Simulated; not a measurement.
The system is HfBe5.

```
Hf Be
1.0
     4.51940    0.00000    0.00000
    -2.25970    3.91392    0.00000
     0.00000    0.00000    3.43969
Hf Be
1 5
Direct
  0.00000 0.00000 0.00000
  0.00000 0.50000 0.50000
  0.50000 0.50000 0.50000
  0.50000 0.00000 0.50000
  0.66667 0.33333 0.00000
  0.33333 0.66667 0.00000
```

The cell comes from a database or a generator and needn't be the stable form of this composition.

```yaml
Program: an electronic-structure code
Task: single point
Functional: PBE
Potentials_or_basis: built-in PAW
Cutoff: "420 eV (not typed: the program's choice for these potentials)"
k_mesh: 7 × 7 × 8
Occupations: fermi-dirac, width 0.05 eV
Spin: no spin polarisation
```

On this cell: pressure 0.3 GPa; largest force under 0.003 eV/Å; band gap on the k mesh none (metal or under the smearing width).

The same run follows on a disturbed copy (atoms moved at random, drawn with an rms of 0.05 Å):

```
Hf Be
1.0
     4.51940    0.00000    0.00000
    -2.25970    3.91392    0.00000
     0.00000    0.00000    3.43969
Hf Be
1 5
Direct
  0.99610 0.99811 0.00310
  0.00751 0.51679 0.48673
  0.49578 0.49161 0.50330
  0.50170 0.00698 0.48991
  0.65819 0.34282 0.00466
  0.33078 0.67310 0.99096
```

Question: What does the disturbed cell give?

Answer: The energy (extrapolated to zero smearing) moves by +11.0 meV/atom; pressure 0.6 GPa; largest force 0.605 eV/Å; band gap on the k mesh none (metal or under the smearing width).

Forces in eV/Å, atoms in the order of the input:
```
Hf  -0.145  0.482 -0.234
Be  -0.232 -0.421  0.346
Be  -0.326  0.453 -0.152
Be  -0.008 -0.111  0.261
Be   0.458 -0.249 -0.307
Be   0.253 -0.155  0.086
```

Stress tensor (GPa, compression positive):
```
 0.37  0.47 -0.02
 0.47  0.96 -0.10
-0.02 -0.10  0.47
```

Of two timed runs behind this (PBE single point; inputs of 6 atoms), the shorter took 2.1 s of wall time and the longer 21 s, on 2 threads of Arm Neoverse V1. Launch command: `dft run input.yaml --threads 2 --pin off --max-ram 5120MiB --backend cpu --events-out ev --progress --plain --runs-dir out`. The hosts were shared with other jobs. The program was a development build.
